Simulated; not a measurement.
Run times of several calculations on MgO with Sb replacing O

MgO with Sb replacing O, cell charge -1. Cell: 54 atoms, space group Fm-3m, a = 8.946 Å, b = 8.946 Å, c = 8.946 Å, α = 60.00°, β = 60.00°, γ = 60.00°.

All runs are DFT with the program on 1 thread of Arm Neoverse V2 (aarch64; 8 cores open to the job, memory cap 3.0 GiB, no GPU), a shared host.

(1) Rank the runs by wall time, shortest first.
A. relaxation of the ions, PBE, 420 eV, 3×3×3 k-points, smearing 0.01 eV
B. single point, PBE, 420 eV, 3×3×3 k-points, smearing 0.01 eV
C. single point at relaxed positions, r2SCAN, 500 eV, 3×3×3 k-points, smearing 0.01 eV

Answers

(1) B (81 s, 1.3 GiB), C (2.3 min, 2.6 GiB), A (3.4 min, 1.3 GiB).
